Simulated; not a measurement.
# Cd2SeS (P3m1): notebook

The runs below take Cd2SeS through single point, equation of state, with PBEsol.

Everything below comes from runs of the program. Logs are shortened: lines on timing, memory, paths and dates and some standing lists are left out, and cuts for length are marked.

## Step 1: Starting point

The structure is trigonal, space group P3m1 (No. 156). Conventional cell: a = 4.298 Å, b = 4.298 Å, c = 7.008 Å, α = 90.00°, β = 90.00°, γ = 120.00°. Cd (site symmetry 3m) has 3 S at 2.60 Å and 1 Se at 2.69 Å as nearest neighbours. Cd (site symmetry 3m) is surrounded by 1 S at 2.58 Å and 3 Se at 2.66 Å. Around Se (site symmetry 3m) lie 4 Cd at 2.66 to 2.69 Å. Around S (site symmetry 3m) lie 4 Cd at 2.58 to 2.60 Å.

The cell comes from a database or a generator and needn't be the stable form of this composition.

## Step 2: Single point, PBEsol, 26.34 Å³/atom (volume scaled by 0.94)

Input file input.yaml:

```yaml
crystal:
  lattice:
    - [4.2099205985, 0.0, 0.0]
    - [-2.1049602993, 3.6458981863, 0.0]
    - [0.0, 0.0, 6.8648150425]
  atoms:
    - { symbol: Cd, position: [0.3333333333, 0.6666666667, 0.009644] }
    - { symbol: Cd, position: [0.0, 0.0, 0.490227] }
    - { symbol: Se, position: [0.3333333333, 0.6666666667, 0.625746] }
    - { symbol: S, position: [0.0, 0.0, 0.122382] }
hamiltonian:
  xc: pbesol
  pseudopotentials: { kind: paw }
kpoints:
  mp_grid: { grid: [6, 6, 3] }
scf:
  occupations: { method: fermi_dirac, width: 0.05 }
output:
  forces: true
  stress: true
  eigenvalues: true
```

Potentials or basis: built-in PAW.

Started as:

```console
$ dft run input.yaml --threads 2 --pin off --max-ram 5632MiB --backend cpu --events-out ev --progress --plain --runs-dir out
```

Standard output:

```text
Warning: RAYON_NUM_THREADS=2 ignored (pool sized by the plan → 2); use --threads N
Engine: dft, aarch64-unknown-linux-gnu
Pseudopotentials: kind: paw
Pseudopotential: Cd, paw, valence charge 20, recommended cutoff 420 eV (normal), Cd.paw
Pseudopotential: Se, paw, valence charge 16, recommended cutoff 420 eV (normal), Se.paw
Pseudopotential: S, paw, valence charge 6, recommended cutoff 420 eV (normal), S.paw
Functional definition: PBEsol
  exchange = pbesol_x
  correlation = pbesol_c
Crystal: 4 atoms, lattice volume = 105.368 Å³
Basis set: ecut = 420 eV, 2021 PW (Γ), exchange–correlation on 60×60×96 points (8 copies of the dense FFT grid, shifted against one another)
Bands: 38, of which v1, the nominal top of the filled ones, is band 31 counted from 1 (30 counted from 0)
Symmetry: 6 space group operations
Space group: P3m1 (ITA 156), of the structure as read, at distance tolerance 4.7e-5 Å
k-points: 17 of 108 (time reversal used)
Non-local potential: Cd, projectors of the file, l = 0: 3, l = 1: 2, l = 2: 2, l = 3: 1
Non-local potential: Se, projectors of the file, l = 0: 2, l = 1: 2, l = 2: 3, l = 3: 1
Non-local potential: S, projectors of the file, l = 0: 2, l = 1: 2, l = 2: 2
PAW form: soft (Blöchl's): semilocal exchange-correlation on the pseudo side does not see the compensation charge
PAW frozen core: Cd, regenerated for the run's functional, and the local potential with it (the file was generated under x = pbe(κ = 0.804, μ = 0.2195149727645171), c = pbe(β = 0.06672455060314922))
PAW frozen core: Se, regenerated for the run's functional, and the local potential with it (the file was generated under x = pbe(κ = 0.804, μ = 0.2195149727645171), c = pbe(β = 0.06672455060314922))
PAW frozen core: S, regenerated for the run's functional, and the local potential with it (the file was generated under x = pbe(κ = 0.804, μ = 0.2195149727645171), c = pbe(β = 0.06672455060314922))
PAW one-centre angular grid: Cd, 590 points (default); XC on 64 Gauss nodes
PAW one-centre angular grid: Se, 590 points (default); XC on 64 Gauss nodes
PAW one-centre angular grid: S, 110 points (default); XC on 64 Gauss nodes
Initial density: superposition of atomic densities (neutral atoms: chi_scale 0, normalization atom), corrected by the library's trained network
Initial wavefunctions: pseudopotential atomic-orbital guess
Functional: x = pbesol(κ = 0.804, μ = 0.12345679012345678), c = pbesol(β = 0.046)
SCF iter   1: F=—  HF=-22679.605699 eV  |F-HF|=—  |Δ(HF+E_count)|=         —  Δρ=4.68e-3  dr2=2.98e-2  ethr=1.77e-3  ⟨swp⟩=6.9  Hψ=2548  notcnv=0  defer=3
preconditioner: auto → Resta (q_TF=auto, 2.497 Å⁻¹)  ε∞=4.4  [insulator: Δε(μ)=0.654 eV  Ē_g=11.795 eV  σ=0.050 eV  W_gap=1.00  n_scr=22 (ndim 8)  ℏωp=21.7 eV  f_vac=0.165  D(μ)=0.00/eV (n_scr^D=0)  ε∞_Penn≈4.4]
SCF iter   2: F=—  HF=-22679.598257 eV  |F-HF|=—  |Δ(HF+E_count)|=   7.44e-3  Δρ=1.76e-3  dr2=5.06e-3  ethr=4.81e-5  ⟨swp⟩=2.9  Hψ=1190  notcnv=0  defer=18
SCF iter   3: F=—  HF=-22679.597111 eV  |F-HF|=—  |Δ(HF+E_count)|=   1.15e-3  Δρ=4.89e-4  dr2=3.47e-4  ethr=8.16e-6  ⟨swp⟩=2.0  Hψ=898  notcnv=0  defer=7
automatic band count: iteration 3 solves 37 bands in place of 38: the levels show a gap, and the empty bands left out lie too high to hold charge; the band table lists the bands solved (type scf.n_extra_bands for more)
SCF iter   4: F=—  HF=-22679.597186 eV  |F-HF|=—  |Δ(HF+E_count)|=   7.42e-5  Δρ=1.90e-4  dr2=5.57e-5  ethr=5.59e-7  ⟨swp⟩=2.0  Hψ=903  notcnv=0  defer=7
SCF iter   5: F=—  HF=-22679.597246 eV  |F-HF|=—  |Δ(HF+E_count)|=   6.03e-5  Δρ=5.92e-5  dr2=6.30e-6  ethr=8.99e-8  ⟨swp⟩=2.0  Hψ=1001  notcnv=0  defer=7
SCF iter   6: F=—  HF=-22679.597256 eV  |F-HF|=—  |Δ(HF+E_count)|=   9.78e-6  Δρ=2.55e-5  dr2=8.48e-7  ethr=1.02e-8  ⟨swp⟩=2.0  Hψ=1001  notcnv=0  defer=7
SCF iter   7: F=—  HF=-22679.597256 eV  |F-HF|=—  |Δ(HF+E_count)|=   8.45e-7  Δρ=1.04e-5  dr2=1.22e-7  ethr=1.37e-9  ⟨swp⟩=2.0  Hψ=1052  notcnv=0  defer=7
SCF iter   8: F=-22679.597257 eV  HF=-22679.597257 eV  |F-HF|=2.64e-8  |Δ(HF+E_count)|=   2.41e-7  Δρ=2.59e-6  dr2=1.04e-8  ethr=1.61e-10  ⟨swp⟩=7.4  Hψ=2547  notcnv=0
SCF 1 converged in 8 iterations: F = -22679.597257 eV  dr2 = 1.04e-8
SCF converged after 8 iterations
Free energy (F): -22679.597257 eV
Harris-Foulkes:  -22679.597257 eV  (|F-HF|=2.64e-8)
Internal energy: -22679.597234 eV  (E = F + TS)
E sigma→0 (E₀):  -22679.597245 eV
Entropy (-TS):   -0.000023 eV (-0.006 meV/atom)
Fermi energy:    7.619907 eV
--- Per-component energies (eV) ---
  E_band       = -1400.437269
  E_kinetic    = 1234.969462
  E_local      = -10587.544859  (includes V_loc(G=0)·N_el)
  E_nonlocal   = -490.702462
  E_hartree    = 4968.163658
  E_xc         = -549.858145
  E_vxc        = -626.875446  (∫ρ·V_xc dr)
  E_paw        = -10479.985898  (= ΣΔE_a)
  E_vpaw       = -866.612572  (= ΣTr[D̂ρ^β])
  E_aug_tail   = -0.000532  (compensation charges beyond the density's cutoff)
  E_ewald      = -6776.392777
  E_core_change = 1.754319  (= ΣΔE_core)
  E_smearing   = -0.000023  (= −TS)
  E_closure    = 0.000000  (closes the sum)
  Σ components = -22679.597257   (vs F -22679.597257, Δ=0.00e0)
--- Forces (eV/Å), atoms counted from 1 ---
  atom   1  Cd     0.00000000     0.00000000     0.04544270
  atom   2  Cd    -0.00000000    -0.00000000    -0.06039652
  atom   3  Se     0.00000000     0.00000000     0.04878030
  atom   4  S     -0.00000000    -0.00000000    -0.03384593
  max |Σ_I F_I| component: 1.94e-5 eV/Å
--- Stress (GPa, compression-positive) ---
        0.093881       0.000000       0.000000
        0.000000       0.093881      -0.000000
        0.000000      -0.000000       0.105126
  P = ⅓ Tr σ = 0.0976 GPa (0.976 kbar)
--- Band table (eV; the first three rows and the last of 17) ---
  k-point 0: bands = ["-94.2518", "-94.1715", "-55.3618", "-55.3486", "-55.3486", "-55.2768", "-55.2768", "-55.2641", "-39.3952", "-39.3910", "-39.3910", "-39.3830", "-39.3830", "-5.3757", "-4.9383", "-0.6794", "-0.6794", "-0.6664", "-0.5559", "-0.5559", "-0.2912", "-0.2912", "-0.1854", "-0.1854", "0.1050", "2.6823", "6.2903", "6.2903", "7.0806", "7.2533", "7.2533", "7.9443", "9.5761", "13.2258", "13.2258", "13.5286", "14.3755"]
  k-point 1: bands = ["-94.2518", "-94.1715", "-55.3618", "-55.3486", "-55.3486", "-55.2768", "-55.2768", "-55.2641", "-39.3952", "-39.3910", "-39.3910", "-39.3830", "-39.3830", "-5.2768", "-5.0342", "-0.6731", "-0.6731", "-0.5873", "-0.5716", "-0.5716", "-0.2739", "-0.2739", "-0.2503", "-0.1946", "-0.1946", "3.6376", "5.4837", "6.4150", "6.4150", "7.1046", "7.1046", "9.2438", "9.7356", "12.8623", "13.3680", "13.3680", "13.7439"]
  k-point 2: bands = ["-94.2518", "-94.1715", "-55.3618", "-55.3487", "-55.3487", "-55.2768", "-55.2768", "-55.2641", "-39.3952", "-39.3910", "-39.3910", "-39.3830", "-39.3830", "-5.2838", "-4.8976", "-0.6451", "-0.6414", "-0.6075", "-0.5125", "-0.5116", "-0.3090", "-0.2886", "-0.2178", "-0.1792", "0.1631", "2.8613", "5.2784", "5.8771", "5.9814", "6.8801", "7.0385", "9.1846", "10.5259", "12.5395", "13.5731", "13.5993", "14.1888"]
  k-point 16: bands = ["-94.2518", "-94.1715", "-55.3618", "-55.3489", "-55.3489", "-55.2770", "-55.2770", "-55.2640", "-39.3952", "-39.3911", "-39.3910", "-39.3830", "-39.3830", "-4.8930", "-4.8063", "-0.5461", "-0.5012", "-0.4730", "-0.4154", "-0.2920", "-0.2896", "-0.2561", "-0.2274", "0.2393", "0.2581", "3.0145", "3.1474", "4.2854", "5.0589", "5.6977", "5.9304", "11.3243", "11.4154", "12.1973", "13.1545", "13.6530", "13.9252"]
```

It took 3.5 s on 2 threads of Arm Neoverse V1, shared host; peak memory 0.36 GiB.

Results:

```yaml
Free_energy: -22679.5973 eV
Pressure: 0.1 GPa
Largest_force: 0.060 eV/Å
Band_gap_on_the_k_mesh: 0.69 eV, direct
```

Caveat: odd divisions of the mesh miss points on the zone boundary, where band edges often lie, so the gap on the mesh can be too wide; the PAW data sets come from PBE, with cores solved anew for the run's functional, which leaves a small shift of forces and pressure.

## Step 3: Single point, PBEsol, 26.90 Å³/atom (volume scaled by 0.96)

input.yaml, as its differences from that of step 2:

```diff
@@ -2,5 +2,5 @@
   lattice:
-    - [4.2099205985, 0.0, 0.0]
-    - [-2.1049602993, 3.6458981863, 0.0]
-    - [0.0, 0.0, 6.8648150425]
+    - [4.2395689035, 0.0, 0.0]
+    - [-2.1197844518, 3.6715743716, 0.0]
+    - [0.0, 0.0, 6.9131604033]
   atoms:
@@ -21 +21,5 @@
   eigenvalues: true
+  write_density: true
+  write_potential: true
+  elf: true
+  volumetric_format: npy
```

Potentials or basis: built-in PAW.

Started as:

```console
$ dft run input.yaml --threads 2 --pin off --max-ram 5632MiB --backend cpu --events-out ev --progress --plain --runs-dir out
```

It took 4.6 s on 2 threads of Arm Neoverse V1, shared host; peak memory 0.38 GiB.

Results (log left out):

| Property | Result |
| --- | --- |
| Free energy | -22679.5905 eV |
| Pressure | -1.0 GPa |
| Largest force | 0.050 eV/Å |
| Band gap on the k mesh | 0.65 eV, direct |

Caveat: odd divisions of the mesh miss points on the zone boundary, where band edges often lie, so the gap on the mesh can be too wide; the PAW data sets come from PBE, with cores solved anew for the run's functional, which leaves a small shift of forces and pressure.

## Step 4: Single point, PBEsol, 27.46 Å³/atom (volume scaled by 0.98)

input.yaml, as its differences from that of step 3:

```diff
@@ -2,5 +2,5 @@
   lattice:
-    - [4.2395689035, 0.0, 0.0]
-    - [-2.1197844518, 3.6715743716, 0.0]
-    - [0.0, 0.0, 6.9131604033]
+    - [4.2688082337, 0.0, 0.0]
+    - [-2.1344041169, 3.6968963743, 0.0]
+    - [0.0, 0.0, 6.9608388782]
   atoms:
@@ -21,5 +21 @@
   eigenvalues: true
-  write_density: true
-  write_potential: true
-  elf: true
-  volumetric_format: npy
```

Started as:

```console
$ dft run input.yaml --threads 2 --pin off --max-ram 5632MiB --backend cpu --events-out ev --progress --plain --runs-dir out
```

It took 3.5 s on 2 threads of Arm Neoverse V1, shared host; peak memory 0.37 GiB.

Results (log left out):

```yaml
Free_energy: -22679.5687 eV
Pressure: -2.1 GPa
Largest_force: 0.040 eV/Å
Band_gap_on_the_k_mesh: 0.60 eV, direct
```

Caveat: odd divisions of the mesh miss points on the zone boundary, where band edges often lie, so the gap on the mesh can be too wide; the PAW data sets come from PBE, with cores solved anew for the run's functional, which leaves a small shift of forces and pressure.

## Step 5: Single point, PBEsol, 28.02 Å³/atom

input.yaml, as its differences from that of step 4:

```diff
@@ -2,5 +2,5 @@
   lattice:
-    - [4.2688082337, 0.0, 0.0]
-    - [-2.1344041169, 3.6968963743, 0.0]
-    - [0.0, 0.0, 6.9608388782]
+    - [4.2976524075, 0.0, 0.0]
+    - [-2.1488262038, 3.7218761616, 0.0]
+    - [0.0, 0.0, 7.0078730001]
   atoms:
@@ -21 +21,5 @@
   eigenvalues: true
+  write_density: true
+  write_potential: true
+  elf: true
+  volumetric_format: npy
```

Started as:

```console
$ dft run input.yaml --threads 2 --pin off --max-ram 5632MiB --backend cpu --events-out ev --progress --plain --runs-dir out
```

It took 4.8 s on 2 threads of Arm Neoverse V1, shared host; peak memory 0.38 GiB.

Results (log left out):

* Free energy: -22679.5337 eV
* Pressure: -2.9 GPa
* Largest force: 0.032 eV/Å
* Band gap on the k mesh: 0.56 eV, direct

Caveat: odd divisions of the mesh miss points on the zone boundary, where band edges often lie, so the gap on the mesh can be too wide; the PAW data sets come from PBE, with cores solved anew for the run's functional, which leaves a small shift of forces and pressure.

## Step 6: Single point, PBEsol, 28.58 Å³/atom (volume scaled by 1.02)

input.yaml, as its differences from that of step 5:

```diff
@@ -2,5 +2,5 @@
   lattice:
-    - [4.2976524075, 0.0, 0.0]
-    - [-2.1488262038, 3.7218761616, 0.0]
-    - [0.0, 0.0, 7.0078730001]
+    - [4.3261145112, 0.0, 0.0]
+    - [-2.1630572556, 3.7465250664, 0.0]
+    - [0.0, 0.0, 7.0542841076]
   atoms:
```

Potentials or basis: built-in PAW.

Started as:

```console
$ dft run input.yaml --threads 2 --pin off --max-ram 5632MiB --backend cpu --events-out ev --progress --plain --runs-dir out
```

Wall time 5.2 s (2 threads of Arm Neoverse V1, shared host); peak memory 0.38 GiB.

It converged, with:

- Free energy: -22679.4868 eV
- Pressure: -3.7 GPa
- Largest force: 0.024 eV/Å
- Band gap on the k mesh: 0.52 eV, direct

Caveat: odd divisions of the mesh miss points on the zone boundary, where band edges often lie, so the gap on the mesh can be too wide; the PAW data sets come from PBE, with cores solved anew for the run's functional, which leaves a small shift of forces and pressure.

## Step 7: Single point, PBEsol, 29.14 Å³/atom (volume scaled by 1.04)

input.yaml, as its differences from that of step 6:

```diff
@@ -2,5 +2,5 @@
   lattice:
-    - [4.3261145112, 0.0, 0.0]
-    - [-2.1630572556, 3.7465250664, 0.0]
-    - [0.0, 0.0, 7.0542841076]
+    - [4.354206951, 0.0, 0.0]
+    - [-2.1771034756, 3.770853833, 0.0]
+    - [0.0, 0.0, 7.1000924308]
   atoms:
```

Started as:

```console
$ dft run input.yaml --threads 2 --pin off --max-ram 5632MiB --backend cpu --events-out ev --progress --plain --runs-dir out
```

Run time: 5.2 s. Hardware: 2 threads of Arm Neoverse V1, shared host; peak memory 0.39 GiB.

The run converged. Its results:

| Item | Value |
| --- | --- |
| Free energy | -22679.4295 eV |
| Pressure | -4.4 GPa |
| Largest force | 0.029 eV/Å |
| Band gap on the k mesh | 0.48 eV, direct |

Caveat: odd divisions of the mesh miss points on the zone boundary, where band edges often lie, so the gap on the mesh can be too wide; the PAW data sets come from PBE, with cores solved anew for the run's functional, which leaves a small shift of forces and pressure.

## Step 8: Single point, PBEsol, 29.70 Å³/atom (volume scaled by 1.06)

input.yaml, as its differences from that of step 7:

```diff
@@ -2,5 +2,5 @@
   lattice:
-    - [4.354206951, 0.0, 0.0]
-    - [-2.1771034756, 3.770853833, 0.0]
-    - [0.0, 0.0, 7.1000924308]
+    - [4.381941501, 0.0, 0.0]
+    - [-2.1909707506, 3.7948726578, 0.0]
+    - [0.0, 0.0, 7.1453171688]
   atoms:
@@ -21,5 +21 @@
   eigenvalues: true
-  write_density: true
-  write_potential: true
-  elf: true
-  volumetric_format: npy
```

Started as:

```console
$ dft run input.yaml --threads 2 --pin off --max-ram 5632MiB --backend cpu --events-out ev --progress --plain --runs-dir out
```

It took 4 s on 2 threads of Arm Neoverse V1, shared host; peak memory 0.37 GiB.

The run converged. Its results:

* Free energy: -22679.3629 eV
* Pressure: -5.1 GPa
* Largest force: 0.041 eV/Å
* Band gap on the k mesh: 0.44 eV, direct

Caveat: odd divisions of the mesh miss points on the zone boundary, where band edges often lie, so the gap on the mesh can be too wide; the PAW data sets come from PBE, with cores solved anew for the run's functional, which leaves a small shift of forces and pressure.

## Step 9: Equation of state, PBEsol

Potentials or basis: built-in PAW.

This step only gathers the single runs of the series.

Results:

```yaml
Equilibrium_volume: "26.39 Å³/atom (rough: see the caveat)"
Bulk_modulus_at_fixed_shape_and_positions: 56 GPa (rough)
```

Energy against volume, from the lowest point:
```csv
volume (Å³/atom),energy (meV/atom)
26.342,0.00
26.902,1.68
27.463,7.13
28.023,15.90
28.584,27.62
29.144,41.95
29.705,58.60
```

Caveat: the minimum lies near or beyond the end of the volumes run; the cell was scaled at fixed shape and fractional positions, which overstates the stiffness of a crystal with free parameters, most of all of layers and chains.
